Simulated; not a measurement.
**Trial inputs on InCo3N**

All trials start from this input:

```yaml
crystal:
  lattice:
    - [3.8271013967, 0.0, 0.0]
    - [0.0, 3.8271013967, 0.0]
    - [0.0, 0.0, 3.8271013967]
  atoms:
    - { symbol: In, position: [0.0, 0.0, 0.0] }
    - { symbol: Co, position: [0.5, 0.5, 0.0], spin: 3.0 }
    - { symbol: Co, position: [0.5, 0.0, 0.5], spin: 3.0 }
    - { symbol: Co, position: [0.0, 0.5, 0.5], spin: 3.0 }
    - { symbol: "N", position: [0.5, 0.5, 0.5] }
basis:
  ecutwfc: 420
kpoints:
  mp_grid: { grid: [4, 4, 4] }
hamiltonian:
  xc: pbe
scf:
  occupations: { method: gaussian, width: 0.1 }
  lower_state_search: "off"
output:
  forces: true
  stress: true
  eigenvalues: true
  populations: true
magnetization:
  spin_polarized: true
```

Command:

```bash
dft run input.yaml --threads 1 --pin off --max-ram 1331MiB --backend cpu --events-out ev --progress --plain --runs-dir out
```

The run converges in 12 SCF iterations on 10 irreducible k-points: pressure 3.09 GPa, no gap, cell moment 2.72 μB. The run took 9.9 s on 1 thread of Arm Neoverse N1 (shared host), peak memory 0.38 GiB.

These settings were drawn at random to show what each does; none of the numbers is a converged property of the crystal. Each trial's input is given as a difference from the reference's; energies are extrapolated to zero smearing where there is one, and pressure is positive in compression. Charged cells sit in a uniform background, and their pressures hang on that convention.

Trial 1:

```diff
 hamiltonian:
-  xc: pbe
+  xc: rpbe
```

The run converges in 13 SCF iterations on 10 irreducible k-points: pressure 8.11 GPa, no gap, cell moment 2.72 μB. It took 10 s.

Trial 2:

```diff
 basis:
+  xc_grid: 9
 kpoints:
-  mp_grid: { grid: [4, 4, 4] }
+  mp_grid: { grid: [1, 4, 3] }
 scf:
+  max_iter: 300
```

The run converges in 23 SCF iterations on 6 irreducible k-points: energy 293 meV per atom above the reference, pressure 6.59 GPa, no gap, cell moment 3.00 μB. It took 20 s. It warns that the mesh lowers the symmetry.

Trial 3:

```diff
+total_charge: 2
```

The run converges in 14 SCF iterations on 10 irreducible k-points: pressure 33.50 GPa (with the neutralising background of the charged cell), no gap, cell moment 4.67 μB. It took 11 s.

Trial 4:

```diff
 kpoints:
-  mp_grid: { grid: [4, 4, 4] }
+  mp_grid: { kspacing: 1.3 }
 scf:
-  occupations: { method: gaussian, width: 0.1 }
+  occupations: { method: methfessel_paxton, width: "0.01 Ry" }
+  max_iter: 100
```

The run converges in 13 SCF iterations on 4 irreducible k-points: energy 6.75 meV per atom above the reference, pressure 5.16 GPa, no gap, cell moment 3.77 μB. It took 4.6 s. It warns that the state wasn't tested for a lower one.

Trial 5:

```diff
+total_charge: 2
 basis:
-  ecutwfc: 420
+  ecutwfc: "8 Ha"
+  ecutrho_ratio: 4
 kpoints:
+  band_path: { path: [[0, 0, 0], [0.5, 0, 0], [0.5, 0.5, 0.5]], npoints: 4 }
 scf:
+  n_extra_bands: 8
```

The run converges in 12 SCF iterations on 10 irreducible k-points: pressure 46.55 GPa (with the neutralising background of the charged cell) (unreliable at so low a cutoff), no gap, cell moment 4.44 μB. It took 5.4 s. It warns that the cutoff lies under the recommended one, 420 eV for these potentials; that the bands leave little room for a larger moment.

Trial 6:

```diff
 kpoints:
-  mp_grid: { grid: [4, 4, 4] }
+  mp_grid: { grid: [3, 2, 2] }
```

The run converges in 16 SCF iterations on 6 irreducible k-points: energy 12.6 meV per atom above the reference, pressure 4.15 GPa, no gap, cell moment 3.16 μB. It took 7.5 s. It warns that the mesh lowers the symmetry.

Trial 7:

```diff
 basis:
-  ecutwfc: 420
+  ecutwfc: 260
```

The run converges in 12 SCF iterations on 10 irreducible k-points: energy 1.83 eV per atom above the reference, pressure 3.11 GPa, no gap, cell moment 2.72 μB. It took 5.2 s. It warns that the cutoff lies under the recommended one, 420 eV for these potentials.

Trial 8:

```diff
 crystal:
   atoms:
-    - { symbol: Co, position: [0.5, 0.5, 0.0], spin: 3.0 }
-    - { symbol: Co, position: [0.5, 0.0, 0.5], spin: 3.0 }
-    - { symbol: Co, position: [0.0, 0.5, 0.5], spin: 3.0 }
+    - { symbol: Co, position: [0.5, 0.5, 0.0] }
+    - { symbol: Co, position: [0.5, 0.0, 0.5] }
+    - { symbol: Co, position: [0.0, 0.5, 0.5] }
 kpoints:
-  mp_grid: { grid: [4, 4, 4] }
+  mp_grid: { grid: [1, 5, 1] }
 scf:
-  lower_state_search: "off"
+  mixing:
+    algorithm: anderson
+    preconditioner: none
+    globalisation: backtrack
+  initial_density: { chi_scale: 0, normalization: atom }
+  max_iter: 77
 output:
-  populations: true
+  dos: { method: smearing }
-magnetization:
-  spin_polarized: true
```

The run converges in 21 SCF iterations on 3 irreducible k-points: energy 1.02 eV per atom above the reference, pressure 12.84 GPa, no gap. It took 3.6 s. It warns that the mesh lowers the symmetry.

Trial 9:

```diff
 kpoints:
-  mp_grid: { grid: [4, 4, 4] }
+  mp_grid: { grid: [2, 2, 2] }
 hamiltonian:
+  dispersion: none
 scf:
+  max_iter: 100
```

The run converges in 14 SCF iterations on 4 irreducible k-points: pressure 5.11 GPa, no gap, cell moment 3.74 μB. It took 4.8 s.

Trial 10:

```diff
 basis:
-  ecutwfc: 420
+  ecutwfc: "33 Ry"
```

The run converges in 12 SCF iterations on 10 irreducible k-points: energy 1.58 meV per atom below the reference, pressure 3.09 GPa, no gap, cell moment 2.72 μB. It took 11 s.